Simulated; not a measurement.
Runs of the program on CuAu. It takes space group R-3m (No. 166, trigonal). Conventional cell: a = 2.886 Å, b = 2.886 Å, c = 12.769 Å, α = 90.00°, β = 90.00°, γ = 120.00°. Around Au (site symmetry -3m) lie 6 Cu at 2.70 Å and 6 Au at 2.89 Å. Around Cu (site symmetry -3m) lie 6 Au at 2.70 Å and 6 Cu at 2.89 Å. The cell comes from a database or a generator and needn't be the stable form of this composition.

```tsv
task	level	spin	cell	k mesh	cutoff (eV)	points for each segment of the path	gap on the mesh (eV)	pressure (GPa)	relaxed volume (Å³/atom)
relaxation of cell and atoms	HF	off	relaxed	6 × 6 × 6	420	-	none	0.0	18.01
band structure	HSEsol	off	as given	6 × 6 × 6	420	4	none	-6.8	-
single point	r2SCAN50	off	as given	6 × 6 × 6	500	-	none	(a)	-
relaxation of cell and atoms	HSE06	off	relaxed	6 × 6 × 6	420	-	none	0.0	15.17
single point	HSE06	SOC, no magnetisation	as given	5 × 5 × 5	420	-	none	(b)	-
band structure	HSE03	off	as given	6 × 6 × 6	420	4	none	-1.4	-
relaxation of cell and atoms	HSEsol	off	relaxed	6 × 6 × 6	420	-	none	0.0	14.62
single point	r2SCAN0	off	as given	6 × 6 × 6	500	-	none	-4.0	-
```

Alike in all rows: potentials or basis built-in PAW; smearing fermi-dirac 0.05 eV; the mesh is coarse, so values aren't converged.

Question: Fill in the values left out.

Answer: (a) -2.9; (b) -3.9.

Caveats: all runs use coarse meshes; the PAW data sets come from PBE, with cores solved anew for the run's functional, which leaves a small shift of forces and pressure; the thresholds are loose for stress (some runs); the plane-wave basis is chosen anew once the cell has moved, so the energies of steps on either side of that aren't comparable (some runs); spin-orbit coupling is left out, which moves the levels of the heavy elements (some runs); the volume moved by over 15 % (some runs).

A k mesh can miss the band edges, and rows without SOC leave out spin-orbit coupling on Au.

A gap of «none» marks a metal or a gap under the smearing width.

Time and hardware: 8 timed runs behind this (inputs of 2 atoms) needed 24 s to 3.9 min of wall time each (median 2 min), on 2 threads of various AMD EPYC, Arm Neoverse and Intel Xeon processors, plus one NVIDIA H100 GPU for 4 of the runs. For example: r2SCAN0 single point, 24 s on one NVIDIA H100 GPU, with 2 threads; r2SCAN50 single point, 86 s on 2 threads; HSE06 single point with spin-orbit coupling, 2.5 min on 2 threads; HSE03 band structure, 3.9 min on 2 threads. Each time covers all that its run computed. The hosts were shared, so the times are rough. The program was a development build.
